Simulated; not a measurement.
# ErS (Fm-3m): single point with PBE

Aim: the single point of ErS with PBE.

Program: an electronic-structure code. These are calculated values, not measurements. Logs are shortened: lines on timing, memory, paths and dates and some standing lists are left out, and cuts for length are marked.

## Step 1: Starting point

Symmetry: Fm-3m, No. 225, cubic system. The conventional cell has a = 5.442 Å, b = 5.442 Å, c = 5.442 Å, α = 90.00°, β = 90.00°, γ = 90.00°. Er (site symmetry m-3m) is surrounded by 6 S at 2.72 Å. S (site symmetry m-3m) has 6 Er at 2.72 Å as nearest neighbours.

## Step 2: Single point, PBE, collinear spin, ferromagnetic start

Contents of input.yaml:

```yaml
crystal:
  lattice:
    - [0.0, 2.721, 2.721]
    - [2.721, 0.0, 2.721]
    - [2.721, 2.721, 0.0]
  atoms:
    - { symbol: Er, position: [0.0, 0.0, 0.0], spin: 3.0 }
    - { symbol: S, position: [0.5, 0.5, 0.5] }
hamiltonian:
  xc: pbe
  pseudopotentials: { kind: paw }
magnetization:
  spin_polarized: true
kpoints:
  mp_grid: { grid: [8, 8, 8] }
scf:
  occupations: { method: gaussian, width: 0.1 }
output:
  forces: true
  stress: true
  eigenvalues: true
  write_density: true
  write_potential: true
  elf: true
  volumetric_format: npy
```

Potentials or basis: built-in PAW.

Run with:

```
> dft run input.yaml --threads 2 --pin off --max-ram 5632MiB --backend cpu --events-out ev --progress --plain --runs-dir out
```

Log:

```text
Warning: where this run starts from atoms, the 4f shell of Er (site 0, from 0) starts with a moment of 2.52 μB, by Hund's first rule and in the place of the 3.00 μB that the deck gives it, the electrons of either spin spread evenly over its orbitals. The first iterations hold it so, then one of them chooses the order of the orbitals in the run's own bands; that SCF has its whole band count from the start. To start from spheres of the given moment, with no order chosen, type scf.initial_density.shell_occupations: []
Warning: RAYON_NUM_THREADS=2 ignored (pool sized by the plan → 2); use --threads N
Engine: dft, aarch64-unknown-linux-gnu
Pseudopotentials: kind: paw
Pseudopotential: Er, paw, valence charge 22, recommended cutoff 420 eV (normal), Er.paw
Pseudopotential: S, paw, valence charge 6, recommended cutoff 420 eV (normal), S.paw
Functional definition: PBE
  parameter kappa = 0.804
  parameter beta = 0.06672455060314922
  exchange = pbe_x(kappa = kappa, mu = beta*pi^2/3)
  correlation = pbe_c(beta = beta)
Crystal: 2 atoms, lattice volume = 40.292 Å³
Basis set: ecut = 420 eV, 749 PW (Γ), exchange–correlation on 54×54×54 points (8 copies of the dense FFT grid, shifted against one another)
Bands: 20, of which v1, the nominal top of the filled ones, is band 14 counted from 1 (13 counted from 0)
Symmetry: 48 space group operations
Space group: Fm-3m (ITA 225), of the structure as read, at distance tolerance 3.4e-5 Å
Magnetic group: BNS 225.116 (UNI 1618), of the structure as read, at distance tolerance 3.4e-5 Å
k-points: 29 of 512
Non-local potential: Er, projectors of the file, l = 0: 3, l = 1: 2, l = 2: 2, l = 3: 3
Non-local potential: S, projectors of the file, l = 0: 2, l = 1: 2, l = 2: 2
PAW form: soft (Blöchl's): semilocal exchange-correlation on the pseudo side does not see the compensation charge
PAW one-centre angular grid: Er, 590 points (default); XC on 64 Gauss nodes
PAW one-centre angular grid: S, 110 points (default); XC on 64 Gauss nodes
Initial density: superposition of atomic densities (chi_scale 0.1, normalization cell, long waves kept (reshape's long-wave potential 0.00 eV rms))
Initial wavefunctions: pseudopotential atomic-orbital guess
Functional: x = pbe(κ = 0.804, μ = 0.2195149727645171), c = pbe(β = 0.06672455060314922)
SCF iter   1: F=—  HF=-12993.710931 eV  |F-HF|=—  |Δ(HF+E_count)|=         —  Δρ=2.28e-2 (↑1.74e-2 ↓2.28e-2)  dr2=7.30e-1  dr2_m=1.80e-2  M=2.292 μB ∫|m|=2.405 μB  β_m=0.30  ethr=3.10e-3  ⟨swp⟩=5.7  Hψ=5544  notcnv=0  defer=1
preconditioner: auto → Kerker (q_TF=auto, 2.568 Å⁻¹)  [metal: Δε(μ)=0.008 eV  Ē_g=11.723 eV  σ=0.100 eV  W_gap=0.04  n_scr=14 (ndim 8)  ℏωp=29.8 eV  f_vac=0.000  D(μ)=20.66/eV (n_scr^D=608)]
spin=Collinear: Kerker preconditioning applied to the charge; magnetization (m = ρ↑ − ρ↓) channel mixes plain (no charge-response kernel on spin).
SCF iter   2: F=—  HF=-12993.302392 eV  |F-HF|=—  |Δ(HF+E_count)|=   4.09e-1  Δρ=1.45e-2 (↑1.26e-2 ↓1.45e-2)  dr2=3.08e-1  dr2_m=8.69e-3  M=2.285 μB ∫|m|=2.412 μB  β_m=0.46  ethr=2.61e-3  ⟨swp⟩=3.0  Hψ=2277  notcnv=0  defer=55
[... 46 lines left out ...]
SCF iter  19: F=—  HF=-12993.487819 eV  |F-HF|=—  |Δ(HF+E_count)|=         —  Δρ=1.63e-5 (↑7.75e-6 ↓1.63e-5)  dr2=1.35e-7  dr2_m=2.41e-8  M=2.370 μB ∫|m|=2.493 μB  β_m=0.99  ethr=7.48e-9  ⟨swp⟩=6.2  Hψ=10471  notcnv=0  defer=91
SCF iter  20: F=—  HF=-12993.487820 eV  |F-HF|=—  |Δ(HF+E_count)|=   9.50e-7  Δρ=2.97e-5 (↑2.97e-5 ↓2.79e-5)  dr2=9.65e-7  dr2_m=1.21e-9  M=2.370 μB ∫|m|=2.493 μB  β_m=0.99  ethr=4.81e-10  ⟨swp⟩=3.1  Hψ=6839  notcnv=0  defer=90
SCF iter  21: F=—  HF=-12993.487819 eV  |F-HF|=—  |Δ(HF+E_count)|=   8.49e-7  Δρ=8.62e-6 (↑2.19e-6 ↓8.62e-6)  dr2=2.31e-8  dr2_m=6.80e-9  M=2.370 μB ∫|m|=2.494 μB  β_m=0.99  ethr=4.81e-10  ⟨swp⟩=3.0  Hψ=5348  notcnv=0  defer=90
SCF iter  22: F=—  HF=-12993.487819 eV  |F-HF|=—  |Δ(HF+E_count)|=   3.76e-8  Δρ=5.63e-6 (↑1.24e-6 ↓5.63e-6)  dr2=1.45e-8  dr2_m=2.06e-9  M=2.370 μB ∫|m|=2.494 μB  β_m=1.00  ethr=8.26e-11  ⟨swp⟩=2.6  Hψ=4749  notcnv=0  defer=90
SCF iter  23: F=—  HF=-12993.487819 eV  |F-HF|=—  |Δ(HF+E_count)|=   2.37e-8  Δρ=3.68e-6 (↑5.83e-7 ↓3.68e-6)  dr2=6.04e-9  dr2_m=1.36e-9  M=2.370 μB ∫|m|=2.494 μB  β_m=0.96  ethr=5.17e-11  ⟨swp⟩=2.0  Hψ=4426  notcnv=0  defer=90
SCF iter  24: F=-12993.487819 eV  HF=-12993.487819 eV  |F-HF|=4.07e-10  |Δ(HF+E_count)|=  6.73e-11  Δρ=7.93e-7 (↑4.77e-7 ↓7.93e-7)  dr2=4.93e-10  dr2_m=3.50e-11  M=2.370 μB ∫|m|=2.494 μB  ethr=2.16e-11  ⟨swp⟩=11.1  Hψ=19717  notcnv=0
SCF 2 converged in 24 iterations: F = -12993.487819 eV  dr2 = 4.93e-10
SCF converged after 24 iterations
Magnetization: 2.3704 μB (15.1852 up, 12.8148 down)
Absolute magnetization: 2.4886 μB (∫|ρ↑−ρ↓|, with the PAW one-centre terms)
Spin contamination: 0.0590 ħ² per cell (⟨S²⟩ above its minimum at these occupations)
Per-site moments (μB) at R_I (Å): [(2.4230495786410953, 1.1224125), (-0.006885280368009264, 1.1224125)]
Free energy (F): -12993.487819 eV
Harris-Foulkes:  -12993.487819 eV  (|F-HF|=4.07e-10)
Internal energy: -12993.459130 eV  (E = F + TS)
E sigma→0 (E₀):  -12993.473474 eV
Entropy (-TS):   -0.028689 eV (-14.345 meV/atom)
Fermi energy:    14.269332 eV
--- Per-component energies (eV) ---
  E_band       = 83.516048
  E_kinetic    = 490.722448
  E_local      = -4600.903926  (includes V_loc(G=0)·N_el)
  E_nonlocal   = 700.914418
  E_hartree    = 1976.242759
  E_xc         = -295.616678
  E_vxc        = -319.969256  (∫ρ·V_xc dr)
  E_paw        = -7729.975399  (= ΣΔE_a)
  E_vpaw       = -139.733767  (= ΣTr[D̂ρ^β])
  E_aug_tail   = 0.000002  (compensation charges beyond the density's cutoff)
  E_ewald      = -3534.842753
  E_smearing   = -0.028689  (= −TS)
  E_closure    = 0.000000  (closes the sum)
  Σ components = -12993.487819   (vs F -12993.487819, Δ=0.00e0)
--- Forces (eV/Å), atoms counted from 1 ---
  atom   1  Er    -0.00000000    -0.00000000    -0.00000000
  atom   2  S      0.00000000    -0.00000000     0.00000000
  max |Σ_I F_I| component: 2.43e-30 eV/Å
--- Stress (GPa, compression-positive) ---
        5.894986      -0.025816       0.025816
       -0.025816       5.894986      -0.025816
        0.025816      -0.025816       5.894986
  P = ⅓ Tr σ = 5.8950 GPa (58.950 kbar)
--- Band table (eV; the first three rows and the last of 130) ---
  k-point 0 ↑: bands = ["-35.3098", "-9.3759", "-9.3658", "-9.3658", "-0.5895", "10.5499", "10.5499", "10.6869", "11.4961", "11.9391", "11.9391", "12.2123", "12.5945", "12.5945", "12.7970", "15.0927", "15.0927", "15.0948", "16.0219", "16.0776"]
  k-point 1 ↑: bands = ["-35.3075", "-9.4358", "-9.3795", "-9.3707", "-0.3971", "10.0969", "10.4194", "10.5111", "11.4659", "11.7494", "11.8228", "12.1947", "12.3254", "12.3849", "12.5321", "15.2608", "15.4514", "15.4527", "16.8271", "16.8313"]
  k-point 2 ↑: bands = ["-35.3018", "-9.5945", "-9.3915", "-9.3825", "0.0899", "8.9241", "10.0528", "10.0886", "11.4178", "11.5142", "11.5721", "12.1597", "12.1769", "12.2438", "12.2724", "15.6067", "16.3647", "16.3651", "18.5424", "18.5476"]
  k-point 64 ↓: bands = ["-34.2355", "-8.9328", "-8.8962", "-8.7417", "0.4570", "9.0726", "9.4097", "10.0218", "13.2477", "13.3103", "13.3254", "13.4541", "14.0625", "14.3535", "14.4286", "15.0517", "18.7708", "18.7776", "19.2477", "19.5908"]
```

v_z.tsv:

```text
# z_ang	v_es[eV]	v_tot_up[eV]	v_tot_dn[eV]
# format = dft-planar-average/11
# xc	pbe
# density_cutoff_ev	1680
# datasets	Er=:simpson_from_first_knot:soft	S=:simpson_from_first_knot:soft
# lattice	0.000000000	2.721000000	2.721000000
# lattice	2.721000000	0.000000000	2.721000000
# lattice	2.721000000	2.721000000	0.000000000
# sites	2
# site	68	0.000000000	0.000000000	0.000000000
# site	16	2.721000000	2.721000000	2.721000000
0.000000	2.059362e0	-9.380436e0	-9.440327e0
0.142521	2.261574e0	-9.150328e0	-9.194874e0
0.285043	2.858090e0	-8.464945e0	-8.476109e0
0.427564	3.811108e0	-7.354592e0	-7.340356e0
0.570085	5.035177e0	-5.919353e0	-5.905084e0
0.712607	6.395431e0	-4.334622e0	-4.343063e0
[... 19 lines left out ...]
3.563033	2.858090e0	-8.464945e0	-8.476109e0
3.705554	2.261574e0	-9.150328e0	-9.194874e0
```

It took 28 s on 2 threads of Arm Neoverse V2, shared host; peak memory 0.39 GiB.

Results:

* Free energy: -12993.4878 eV
* Pressure: 5.9 GPa
* Band gap on the k mesh: none (metal or under the smearing width)
* Net moment: 2.37 μB per cell
* Absolute moment: 2.49 μB per cell
* Site moments: Er +2.42; S -0.01 μB

Caveat: the magnetic or orbital state may not be the lowest; spin-orbit coupling is left out, which moves the levels of the heavy elements; without U or exact exchange the f levels are misplaced, which can close gaps and shift moments and volumes. The state reached can hang on the start; a lower one may exist.
